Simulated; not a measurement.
Crystal: FeCu.

```
Cu Fe
1.0
     1.43827   -1.98793    0.00000
     1.43827    1.98793    0.00000
     0.00000    0.00000    4.13814
Cu Fe
1 1
Direct
  0.50000 0.50000 0.50000
  0.00000 0.00000 0.00000
```

The cell comes from a database or a generator and needn't be the stable form of this composition.

Base run:

* Program: an electronic-structure code
* Functional: LDA
* Potentials or basis: built-in PAW
* Cutoff: 420 eV (not typed: the program's choice for these potentials)
* k mesh: 8 × 8 × 5
* Occupations: fermi-dirac, width 0.05 eV
* Spin: collinear spin, ferromagnetic start
* Starting moments: [0.6, 3.0] μB

Its results: band gap on the k mesh none (metal or under the smearing width); pressure -14.2 GPa; net moment 2.54 μB per cell; site moments Cu +0.08; Fe +2.46 μB.

Problem. After a change of settings the same cell gave: band gap on the k mesh none (metal or under the smearing width); pressure -7.1 GPa; net moment 2.60 μB per cell; site moments Cu +0.09; Fe +2.54 μB. Which change was it?
A. functional from LDA to PBEsol
B. functional from LDA to BLYP
C. k mesh from 8 × 8 × 5 to 9 × 9 × 5; moments at the start from [0.6, 3.0] to [2.1, 4.5]
D. functional from LDA to RPBE

Solution. A.

PBEsol binds less tightly than LDA, so the same cell stands under more pressure.

Caveats: the PAW data sets come from PBE, with cores solved anew for the run's functional, which leaves a small shift of forces and pressure.

Runs at the PBE level aren't shown here.

Timing: 6 timed runs behind this (inputs of 2 atoms) took 4.6 to 7 s of wall time each (median 5.9 s), on 2 threads of Arm Neoverse V2. Among them: LDA single point, 4.6 s; RPBE band structure, 5.8 s; BLYP band structure, 5.9 s; PBEsol band structure, 6 s; LDA band structure, 6.7 s. This isn't a like-for-like benchmark. The hosts were shared, and the program was a development build.
